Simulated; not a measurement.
**Relaxation of TiSb**

Theory: DFT PBEsol, scalar-relativistic, plane waves, PAW. Run with 420 eV cutoff, 12×12×8 k-mesh, Gaussian smearing of 0.10 eV, no spin polarisation.

What was changed: relaxed at -2 GPa.

Command:

```bash
dft run input.yaml --threads 1 --pin off --max-ram 2560MiB --backend cpu --events-out ev --progress --plain --runs-dir out
```

Input:

```yaml
crystal:
  lattice:
    - [4.012213187, 0.0, 0.0]
    - [-2.0061065935, 3.4746785453, 0.0]
    - [0.0, 0.0, 6.2312074662]
  atoms:
    - { symbol: Ti, position: [0.0, 0.0, 0.0] }
    - { symbol: Ti, position: [0.0, 0.0, 0.5] }
    - { symbol: Sb, position: [0.3333333333, 0.6666666667, 0.25] }
    - { symbol: Sb, position: [0.6666666667, 0.3333333333, 0.75] }
basis:
  ecutwfc: 420
kpoints:
  mp_grid: { grid: [12, 12, 8] }
hamiltonian:
  xc: pbesol
scf:
  occupations: { method: gaussian, width: 0.1 }
output:
  forces: true
  stress: true
  eigenvalues: true
relax:
  adjacent_minimum: "off"
  f_tol: 0.008
  max_steps: 50
  cell: { stress_tol: 0.08, p_target: -2.0 }
```

F is the free energy. Steps run on the plane waves of an earlier cell, but the last one, and at times one on the way, on a freshly chosen basis, so a repeated geometry can differ a little in energy. The relaxation lowers the enthalpy F + PV at the target pressure, so F itself can rise.

Steps:

| step | F − F(1) (eV) | largest force component (eV/Å) | V (Å³/atom) | P (GPa) |
| --- | --- | --- | --- | --- |
| 1 | 0.0000 | 0.000 | 21.718 | -1.86 |
| 2 | 0.0038 | 0.000 | 21.798 | -2.15 |
| 3 | 0.0016 | 0.000 | 21.755 | -1.96 |
| 4 | 0.0015 | 0.000 | 21.755 | -1.96 |

Relaxed structure:

```yaml
crystal:
  lattice:
    - [4.02304, 0.00000, 0.00000]
    - [-2.01152, 3.48406, 0.00000]
    - [0.00000, 0.00000, 6.20837]
  atoms:
    - { symbol: Ti, position: [0.00000, 0.00000, 0.00000] }
    - { symbol: Ti, position: [0.00000, 0.00000, 0.50000] }
    - { symbol: Sb, position: [0.33333, 0.66667, 0.25000] }
    - { symbol: Sb, position: [0.66667, 0.33333, 0.75000] }
```

It takes space group P6_3/mmc (No. 194, hexagonal). Conventional cell: a = 4.023 Å, b = 4.023 Å, c = 6.208 Å, α = 90.00°, β = 90.00°, γ = 120.00°. Ti (site symmetry -3m) is surrounded by 6 Sb at 2.79 Å and 2 Ti at 3.10 Å. Sb (site symmetry -6m2) is surrounded by 6 Ti at 2.79 Å.

The run converged. Time: 52 s on 1 thread of Arm Neoverse V2 (shared host), peak memory 0.5 GiB.